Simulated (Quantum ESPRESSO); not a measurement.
**CSO under changes of volume**

One of the cells (26.051 Å³/atom); the others are scaled copies at fixed shape and fractional positions:

```xyz
3
Lattice="2.6007 -3.6279 0.0000 2.6007 3.6279 0.0000 -0.9310 0.0000 4.1416" Properties=species:S:1:pos:R:3 pbc="T T T"
S     0.6916    0.0000    4.1354
O     3.6703    0.0000    1.8075
C     2.7876    0.0000    1.0286
```

The cell comes from a database or a generator and needn't be the stable form of this composition.

| Item | Value |
| --- | --- |
| Program | Quantum ESPRESSO 7.5 |
| Functional | PBE |
| Potentials or basis | SSSP 1.3 efficiency PBE |
| Cutoff | 748 eV |
| Density cutoff | 5987 eV |
| k mesh | 7 × 7 × 7 |
| Occupations | fermi-dirac, width 0.05 eV |
| Spin | no spin polarisation |

```csv
volume (Å³/atom),energy over the lowest point (meV/atom),pressure (GPa),gap on the mesh (eV)
24.488,21.98,4.5,5.07
25.009,9.87,2.9,5.02
25.530,?,?,?
26.051,0.00,0.1,4.92
26.572,1.37,-1.1,4.87
27.093,6.42,-2.2,4.82
27.614,14.82,-3.1,4.77
```

What does the run at 25.530 Å³/atom give?

Energy over the lowest point 2.69 meV/atom; pressure 1.4 GPa; gap on the mesh 4.97 eV.

Worked out: A Birch-Murnaghan fit of order 3 (a polynomial in V^(-2/3)) to the other rows has its minimum at 26.13 Å³/atom with B0 = V·E''(V) = 62 GPa and B' = 3.9 at fixed shape and positions, which overstates the stiffness. It gives 2.70 meV/atom at 25.530 Å³/atom, against the run's 2.69, and -dE/dV = 1.5 GPa, against 1.4. A straight line through the other rows of the gap, of slope -2.49 eV per unit of ln V, gives 4.97 eV, against the run's 4.97.

Energies are extrapolated to zero smearing.

Caveats: an odd mesh through Γ misses points on the zone boundary, where band edges often lie.

Cost: 7 timed runs behind this (PBE single point; inputs of 3 atoms) took 36 to 52 s of wall time each (median 40 s), on 2 MPI ranks of AMD EPYC 7R43 (Zen 3). Launch command: `OMP_NUM_THREADS=1 mpirun -n 2 pw.x -nk 2 -in pw.in > pw.out`. The hosts were shared with other jobs.
